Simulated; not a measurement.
**CoPd: course of a relaxation**

Theory: DFT PBE, scalar-relativistic, plane waves, PAW. Settings: 420 eV cutoff, 18×18×18 k-mesh, Gaussian smearing of 0.10 eV, collinear spin.

What was changed in NiIr: Ir → Co, Ni → Pd on all its sites, cell and atoms relaxed.

Input:

```yaml
crystal:
  lattice:
    - [1.3366966092, 0.7717421471, 4.1680388532]
    - [-1.3366966092, 0.7717421471, 4.1680388532]
    - [0.0, -1.5434842943, 4.1680388532]
  atoms:
    - { symbol: Pd, position: [0.5, 0.5, 0.5], spin: 0.31 }
    - { symbol: Co, position: [0.0, 0.0, 0.0], spin: 2.11 }
basis:
  ecutwfc: 420
kpoints:
  mp_grid: { grid: [18, 18, 18] }
hamiltonian:
  xc: pbe
scf:
  occupations: { method: gaussian, width: 0.1 }
output:
  forces: true
  stress: true
  eigenvalues: true
  populations: true
magnetization:
  spin_polarized: true
relax:
  adjacent_minimum: "off"
  f_tol: 0.01
  max_steps: 60
  cell: { stress_tol: 0.1 }
```

F is the free energy. Steps run on the plane waves of an earlier cell, but the last one, and at times one on the way, on a freshly chosen basis, so a repeated geometry can differ a little in energy.

Steps:

| step | F − F(1) (eV) | largest force component (eV/Å) | V (Å³/atom) | P (GPa) |
| --- | --- | --- | --- | --- |
| 1 | 0.0000 | 0.000 | 12.899 | 7.76 |
| 2 | -0.0312 | 0.000 | 13.382 | 0.23 |
| 3 | -0.0324 | 0.000 | 13.401 | -0.05 |
| 4 | -0.0324 | 0.000 | 13.397 | 0.00 |
| 5 | -0.0333 | 0.000 | 13.397 | 0.03 |

Relaxed structure:

```xyz
2
Lattice="1.3417 0.7746 4.2972 -1.3417 0.7746 4.2972 0.0000 -1.5492 4.2972" Properties=species:S:1:pos:R:3 pbc="T T T"
Pd    0.0000    0.0000    6.4458
Co    0.0000    0.0000    0.0000
```

The structure is trigonal, space group R-3m (No. 166). The conventional cell has a = 2.683 Å, b = 2.683 Å, c = 12.892 Å, α = 90.00°, β = 90.00°, γ = 120.00°. Around Pd (site symmetry -3m) lie 6 Co at 2.65 Å and 6 Pd at 2.68 Å. Co (site symmetry -3m) is surrounded by 6 Pd at 2.65 Å and 6 Co at 2.68 Å.

The run converged. The run took about 8 core-minutes.